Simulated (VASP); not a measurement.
# Ga2AsP (R3m) in VASP: single point with PBE

Aim: the single point of Ga2AsP with PBE.

Program: VASP 6.6.1. These are calculated values, not measurements. Logs are shortened: lines on timing, memory, paths and dates and some standing lists are left out, and cuts for length are marked.

**1. The cell of the first run**

Symmetry: R3m, No. 160, trigonal system. Conventional cell: a = 3.930 Å, b = 3.930 Å, c = 19.252 Å, α = 90.00°, β = 90.00°, γ = 120.00°. Ga (site symmetry 3m) is surrounded by 3 P at 2.39 Å and 1 As at 2.45 Å. Ga (site symmetry 3m) is surrounded by 1 P at 2.36 Å and 3 As at 2.42 Å. P (site symmetry 3m) is surrounded by 4 Ga at 2.36 to 2.39 Å. As (site symmetry 3m) is surrounded by 4 Ga at 2.42 to 2.45 Å.

The cell comes from a database or a generator and needn't be the stable form of this composition.

**2. Single point, PBE (the relaxed cell repeated 4 times, on the trajectory's mesh)**

Contents of INCAR:

```
SYSTEM = Ga2AsP
PREC     = Accurate       ! precision mode
ENCUT    = 520            ! plane-wave cutoff, eV
EDIFF    = 1E-6           ! SCF threshold, eV
ISMEAR   = 0              ! smearing method
SIGMA    = 0.1            ! smearing width, eV
LREAL    = Auto         
LASPH    = .TRUE.         ! aspherical terms in the spheres
NELM     = 100            ! most SCF steps
ALGO     = Fast           ! electronic algorithm
ISIF     = 2              ! what is computed and relaxed
LWAVE    = .FALSE.        ! write WAVECAR
LCHARG   = .FALSE.        ! write CHGCAR
GGA      = PE             ! functional
ISYM     = 0            
NBANDS   = 86             ! bands
```

Contents of KPOINTS:

```
Automatic mesh
0
G
  3 3 3
  0 0 0
```

Contents of POSCAR:

```
Ga2AsP
1.0
   -3.9302188760     -2.2691129261      6.4172648725
    3.9302188760     -2.2691129261      6.4172648725
    0.0000000000      4.5382258521      6.4172648725
Ga P As
8 4 4
Direct
    0.9975557000      0.9975557000      0.9975557000
    0.4975557000      0.4975557000      0.9975557000
    0.4975557000      0.9975557000      0.4975557000
    0.9975557000      0.4975557000      0.4975557000
    0.5024910400      0.5024910400      0.5024910400
    0.0024910400      0.0024910400      0.5024910400
    0.0024910400      0.5024910400      0.0024910400
    0.5024910400      0.0024910400      0.0024910400
    0.6250197800      0.6250197800      0.6250197800
    0.1250197800      0.1250197800      0.6250197800
    0.1250197800      0.6250197800      0.1250197800
    0.6250197800      0.1250197800      0.1250197800
    0.1249334700      0.1249334700      0.1249334700
    0.6249334700      0.6249334700      0.1249334700
    0.6249334700      0.1249334700      0.6249334700
    0.1249334700      0.6249334700      0.6249334700
```

Potentials or basis: VASP PAW PBE potentials, release 64 (Ga_d, P, As).

Run with:

```console
$ cat potpaw_PBE.64/Ga_d/POTCAR potpaw_PBE.64/P/POTCAR potpaw_PBE.64/As/POTCAR > POTCAR
$ mpirun -np 1 vasp_std > vasp.out
```

OUTCAR:

```text
SYSTEM = Ga2AsP
   PREC = Accurate
   ENCUT = 520
   EDIFF = 1E-6
   ISMEAR = 0
   LREAL = Auto
   LASPH = .TRUE.
   NELM = 100
   ISIF = 2
   GGA = PE
   ISYM = 0

 ion  position               nearest neighbor table
   1  0.998  0.998  0.998-  11 2.39  12 2.39  10 2.39  13 2.45
   2  0.498  0.498  0.998-  11 2.39  12 2.39   9 2.39  14 2.45
   3  0.498  0.998  0.498-   9 2.39  10 2.39  12 2.39  15 2.45
   4  0.998  0.498  0.498-   9 2.39  10 2.39  11 2.39  16 2.45
   5  0.502  0.502  0.502-   9 2.36  15 2.42  16 2.42  14 2.42
   6  0.002  0.002  0.502-  10 2.36  15 2.42  16 2.42  13 2.42
[... 8 lines left out ...]
  15  0.625  0.125  0.625-   5 2.42   6 2.42   8 2.42   3 2.45
  16  0.125  0.625  0.625-   5 2.42   6 2.42   7 2.42   4 2.45

IMPORTANT INFORMATION: All symmetrisations will be switched off!
NOSYMM: (Re-)initialisation of all symmetry stuff for point group C_1.

----------------------------------------------------------------------------------------

                                     Primitive cell

  volume of cell :     343.3793

  direct lattice vectors                    reciprocal lattice vectors
    -3.930218876 -2.269112926  6.417264872    -0.127219378 -0.073450142  0.051943209
     3.930218876 -2.269112926  6.417264872     0.127219378 -0.073450142  0.051943209
     0.000000000  4.538225852  6.417264872     0.000000000  0.146900284  0.051943209

  length of vectors
     7.859820757  7.859820757  7.859820757     0.155813319  0.155813319  0.155813319

  position of ions in fractional coordinates (direct lattice)
     0.997555700  0.997555700  0.997555700
     0.497555700  0.497555700  0.997555700
     0.497555700  0.997555700  0.497555700
     0.997555700  0.497555700  0.497555700
     0.502491040  0.502491040  0.502491040
     0.002491040  0.002491040  0.502491040
[... 8 lines left out ...]
     0.624933470  0.124933470  0.624933470
     0.124933470  0.624933470  0.624933470

  ion indices of the primitive-cell ions
   primitive index   ion index
                 1           1
                 2           2
                 3           3
                 4           4
                 5           5
                 6           6
[... 8 lines left out ...]
                15          15
                16          16

----------------------------------------------------------------------------------------

 KPOINTS: Automatic mesh

Automatic generation of k-mesh.
 Grid dimensions read from file:
[... 59 lines left out ...]
   NFREE  =      0    steps in history (QN), initial steepest desc. (CG)
   ISIF   =      2    stress and relaxation
   ISYM   =      0    0-nonsym 1-usesym 2-fastsym
   POTIM  = 0.5000    time-step for ionic-motion
   TEBEG  =    0.0;   TEEND  =   0.0 temperature during run
   PSTRESS=    0.0 pullay stress
   NELECT =     144.0000    total number of electrons
   NUPDOWN=      -1.0000    fix difference up-down
   EMIN   =  10.00;   EMAX   =-10.00  energy-range for DOS
   EFERMI =   0.00;   METHOD = LEGACY
   ISMEAR =     0;   SIGMA  =   0.10  broadening in eV -4-tet -1-fermi 0-gaus
   EFERMI_NEDOS =   21; number of points for ismear=-14 and -15
   IALGO  =     68    algorithm
   IMIX   =      4    mixing-type and parameters
     AMIX     =   0.40;   BMIX     =  1.00
     AMIX_MAG =   1.60;   BMIX_MAG =  1.00
  volume/ion in A,a.u.               =      21.46       144.83
  Fermi-wavevector in a.u.,A,eV,Ry     =   1.225381  2.315633 20.429929  1.501557
  Thomas-Fermi vector in A             =   2.360421
   LORBIT       =      0    0 simple, 1 ext, 2 COOP (PROOUT), +10 PAW based schemes
   GGA     = PE    functional components
   LHFCALC =     F    Hartree Fock is set to
   AEXX    =    0.0000 exact exchange contribution
   IVDW    =     0    specifies the selected vdW correction
   LEPSILON=     F    determine dielectric tensor
   LRPA    =     F    only Hartree local field effects (RPA)
 non-spin polarized calculation
 RMM-DIIS sequential band-by-band and
 Gauss-broadening in eV      SIGMA  =   0.10
  energy-cutoff  :      520.00
  volume of cell :      343.38
 maximum number of plane-waves:      9305
 NGX is ok and might be reduce to    60
   NGX = 29   NGY = 29   NGZ = 29

 number of electron     143.9999983 magnetization

 Free energy of the ion-electron system (eV)
  ---------------------------------------------------
  ext. energy  EPLUGINS =         0.00000000
  ---------------------------------------------------
  free energy    TOTEN  =       -69.17516711 eV

  energy without entropy =      -69.17516711  energy(sigma->0) =      -69.17516711

 E-fermi :   4.7799     XC(G=0):  -9.6921

 val. band max:        4.3464654438   @ k =   0.0000   0.0000   0.0000
 cond. band min:       5.3354619551   @ k =   0.0000   0.0000   0.0000
 fundamental gap:      0.9889965112
 Fermi energy:         4.7799180878

 k-point     1 :       0.0000    0.0000    0.0000
  band No.  band energies     occupation
      1     -10.5833      2.00000
      2     -10.5833      2.00000
      3     -10.5833      2.00000
      4     -10.5571      2.00000
      5     -10.5258      2.00000
      6     -10.5258      2.00000
[... 1207 lines left out ...]
     83       8.4098      0.00000
     84       8.5490      0.00000
 [bands above 84 left out]

------------------------ aborting loop because EDIFF is reached ----------------------------------------

  FORCE on cell =-STRESS in cart. coord.  units (eV):
  Direction    XX          YY          ZZ          XY          YZ          ZX
  --------------------------------------------------------------------------------------
  -------------------------------------------------------------------------------------
  Total        5.8990979      5.8991270      6.0700629      0.0001541     -0.0000682      0.0000800
  in kB       27.5246703     27.5248059     28.3223780      0.0007191     -0.0003182      0.0003735
  external PRESSURE =      27.7906181 kB  Pullay stress =       0.0000000 kB

 VOLUME and BASIS-vectors are now :
 -----------------------------------------------------------------------------
  energy-cutoff  :      520.00
  volume of cell :      343.38
      direct lattice vectors                 reciprocal lattice vectors
    -3.930218876 -2.269112926  6.417264872    -0.127219378 -0.073450142  0.051943209
     3.930218876 -2.269112926  6.417264872     0.127219378 -0.073450142  0.051943209
     0.000000000  4.538225852  6.417264872     0.000000000  0.146900284  0.051943209

 POSITION                                       TOTAL-FORCE (eV/Angst)
 -----------------------------------------------------------------------------------
      0.00000     -0.00000     19.20474         0.000008      0.000001     -0.041808
      0.00000      2.26911     12.78747         0.000032      0.000002     -0.041815
      1.96511     -1.13456     12.78747        -0.000002     -0.000005     -0.041803
     -1.96511     -1.13456     12.78747         0.000017     -0.000001     -0.041803
      0.00000     -0.00000      9.67385         0.000016      0.000015      0.048681
      0.00000      2.26911      3.25659         0.000019      0.000018      0.048677
[... 8 lines left out ...]
     -1.96511      1.13456      8.82246        -0.000023     -0.000013     -0.035356
      1.96511      1.13456      8.82246        -0.000018     -0.000016     -0.035356
 -----------------------------------------------------------------------------------
    total drift:                               -0.000263      0.000118     -0.000110

  FREE ENERGIE OF THE ION-ELECTRON SYSTEM (eV)
  ---------------------------------------------------
  free  energy   TOTEN  =       -69.1751671116 eV

  energy  without entropy=      -69.1751671115  energy(sigma->0) =      -69.17516711
```

OSZICAR:

```text
N       E                     dE             d eps       ncg     rms          rms(c)
DAV:   1     0.157868486558E+04    0.15787E+04   -0.61669E+04  2698   0.245E+03
DAV:   2     0.283625591237E+03   -0.12951E+04   -0.12470E+04  2456   0.717E+02
DAV:   3    -0.407428053143E+02   -0.32437E+03   -0.30584E+03  3010   0.223E+02
DAV:   4    -0.688931467509E+02   -0.28150E+02   -0.27621E+02  2746   0.641E+01
DAV:   5    -0.708962558381E+02   -0.20031E+01   -0.19920E+01  3432   0.175E+01    0.103E+01
RMM:   6    -0.693175132661E+02    0.15787E+01   -0.34911E+00  3146   0.697E+00    0.619E+00
RMM:   7    -0.691852834636E+02    0.13223E+00   -0.26834E+00  3322   0.354E+00    0.221E+00
RMM:   8    -0.691666015710E+02    0.18682E-01   -0.28506E-01  3222   0.264E+00    0.522E-01
RMM:   9    -0.691730115500E+02   -0.64100E-02   -0.77507E-02  3689   0.109E+00    0.228E-01
RMM:  10    -0.691744319955E+02   -0.14204E-02   -0.13438E-02  3933   0.438E-01    0.143E-01
RMM:  11    -0.691750542474E+02   -0.62225E-03   -0.32203E-03  3343   0.218E-01    0.357E-02
RMM:  12    -0.691751247602E+02   -0.70513E-04   -0.11353E-03  3928   0.112E-01    0.163E-02
RMM:  13    -0.691751523612E+02   -0.27601E-04   -0.32660E-04  3767   0.594E-02    0.934E-03
RMM:  14    -0.691751615839E+02   -0.92227E-05   -0.10909E-04  3656   0.287E-02    0.565E-03
RMM:  15    -0.691751653964E+02   -0.38125E-05   -0.43149E-05  3212   0.206E-02    0.347E-03
RMM:  16    -0.691751665516E+02   -0.11553E-05   -0.20395E-05  2669   0.122E-02    0.737E-04
RMM:  17    -0.691751671116E+02   -0.55992E-06   -0.67353E-06  1980   0.697E-03
   1 F= -.69175167E+02 E0= -.69175167E+02  d E =-.289389E-10
```

stdout:

```text
POSCAR found type information on POSCAR GaP As
 POSCAR found :  3 types and      16 ions
 scaLAPACK will be used
 LDA part: xc-table for (Slater+PW92), standard interpolation
 POSCAR, INCAR and KPOINTS ok, starting setup
 FFT: planning ... GRIDC
 FFT: planning ... GRID_SOFT
 FFT: planning ... GRID
 WAVECAR not read
 entering main loop
```

Run time: 12 min. Hardware: 1 thread of Intel Xeon Platinum 8488C (Sapphire Rapids), shared host; peak memory 0.63 GiB.

What came out:

- Free energy: -69.1752 eV
- Pressure: 2.8 GPa
- Largest force: 0.049 eV/Å
- Band gap on the k mesh: 0.99 eV

Forces in eV/Å, atoms in the order of the input:
```
Ga   0.000  0.000 -0.042
Ga   0.000  0.000 -0.042
Ga   0.000  0.000 -0.042
Ga   0.000  0.000 -0.042
Ga   0.000  0.000  0.049
Ga   0.000  0.000  0.049
Ga   0.000  0.000  0.049
Ga   0.000  0.000  0.049
P    0.000  0.000  0.028
P    0.000  0.000  0.028
P    0.000  0.000  0.029
P    0.000  0.000  0.028
As   0.000  0.000 -0.035
As   0.000  0.000 -0.035
As   0.000  0.000 -0.035
As   0.000  0.000 -0.035
```

Levels at points of the mesh, in eV from the valence-band top:
| k point | band 70 | band 71 | band 72 | band 73 | band 74 | band 75 |
| --- | --- | --- | --- | --- | --- | --- |
| (0.00, 0.00, 0.00) | -0.11 | 0.00 | 0.00 | 0.99 | 1.18 | 1.18 |

Caveat: an odd mesh through Γ misses points on the zone boundary, where band edges often lie.
